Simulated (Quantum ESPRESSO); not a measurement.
Runs of Quantum ESPRESSO 7.5 on GaP. It takes space group P6_3mc (No. 186, hexagonal). Conventional cell: a = 3.842 Å, b = 3.842 Å, c = 6.333 Å, α = 90.00°, β = 90.00°, γ = 120.00°. Ga (site symmetry 3m) has 4 P at 2.36 to 2.37 Å as nearest neighbours. Around P (site symmetry 3m) lie 4 Ga at 2.36 to 2.37 Å. Measurements of this composition are mostly on another form, of space group No. 216.

| task | level | potentials or basis | cell | k mesh | cutoff (eV) | most ionic steps | forc conv thr | etot conv thr | ion dynamics | cell dynamics | gap on the mesh (eV) | pressure (GPa) |
| --- | --- | --- | --- | --- | --- | --- | --- | --- | --- | --- | --- | --- |
| relaxation of cell and atoms | rev-vdW-DF2 | PseudoDojo 0.4.1 SR PBE standard | relaxed to 0.3 kbar | 7 × 7 × 3 | 1088 | 40 | 0.0004 Ry/bohr | 1e-05 Ry | bfgs | bfgs | 1.25 | 0.0 |
| single point | PBE | SSSP 1.3 efficiency PBE | atoms moved at random, drawn with an rms of 0.05 Å | 8 × 8 × 4 | 952 | - | - | - | - | - | 1.24 | 2.5 |
| single point | PBE | SSSP 1.3 efficiency PBE | as given | 8 × 8 × 4 | 952 | - | - | - | - | - | (a) | 2.4 |
| relaxation of cell and atoms | LDA | PseudoDojo 0.4.1 SR LDA standard | relaxed to 0.3 kbar | 8 × 8 × 4 | 1088 | 40 | 0.0004 Ry/bohr | 1e-05 Ry | bfgs | bfgs | 1.29 | 0.0 |

Alike in all rows: no spin polarisation; smearing fermi-dirac 0.05 eV.

Fill in the values left out.

(a) 1.37.

Caveats: the potentials were made for another functional, which shifts forces and pressure (some runs); an odd mesh through Γ misses points on the zone boundary, where band edges often lie (some runs).

A k mesh can miss the band edges, and the runs leave out spin-orbit coupling on Ga.

Wall-clock times with 4 atoms in the input: rev-vdW-DF2 cell relaxation, 5.4 min; PBE single point (2 runs), 2.4 to 9.6 min each; LDA cell relaxation, 7.1 min. They ran on one thread of Arm Neoverse V1. Launch command of the longest: `OMP_NUM_THREADS=1 pw.x -in pw.in > pw.out`. Each time covers all that its run computed. The hosts were shared, so the times are rough.
